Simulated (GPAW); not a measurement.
Crystal: BeTe.

```
CELL_PARAMETERS angstrom
0.00000 2.77000 2.77000
2.77000 0.00000 2.77000
2.77000 2.77000 0.00000
ATOMIC_POSITIONS crystal
Te 0.75000 0.75000 0.75000
Be 0.00000 0.00000 0.00000
```

| Quantity | Value |
| --- | --- |
| Program | GPAW 26.7.0 |
| Task | relaxation of cell and atoms |
| Functional | RPBE |
| Potentials or basis | the program's PAW data sets (release 1.2.1) made for this functional |
| Cutoff | 800 eV |
| Basis | pw |
| k mesh | 8 × 8 × 8 |
| Occupations | fermi-dirac, width 0.05 eV |
| Spin | no spin polarisation |

At the start: pressure 6.2 GPa; volume 21.25 Å³/atom.

Where does the relaxation end?

Over 4 steps the energy falls by 38.4 meV/atom and the volume is 23.39 Å³/atom (+10.1 %); space group F-43m (No. 216, to 0.05 Å).

The path:
| step | energy change (eV) | largest force (eV/Å) | pressure (GPa) | volume (Å³) |
| --- | --- | --- | --- | --- |
| 1 | 0.0000 | 0.0000 | 6.19 | 42.51 |
| 2 | -0.0261 | 0.0000 | 4.89 | 43.26 |
| 3 | -0.0764 | 0.0000 | 0.37 | 46.49 |
| 4 | -0.0768 | 0.0000 | 0.03 | 46.79 |

Final structure:
```yaml
crystal:
  lattice:
    - [0.00000, 2.85998, 2.85998]
    - [2.85998, 0.00000, 2.85998]
    - [2.85998, 2.85998, 0.00000]
  atoms:
    - { symbol: Te, position: [0.75000, 0.75000, 0.75000] }
    - { symbol: Be, position: [0.00000, 0.00000, 0.00000] }
```

Caveat: the real-space grid changes only in steps as the cell moves; the volume moved by +10 % from the deposited cell, more than functionals usually miss.

Cost: the RPBE cell relaxation behind this (2 atoms in its input) needed 1.8 min of wall time on one thread of AMD EPYC 7571. The host was shared, so the time is rough.
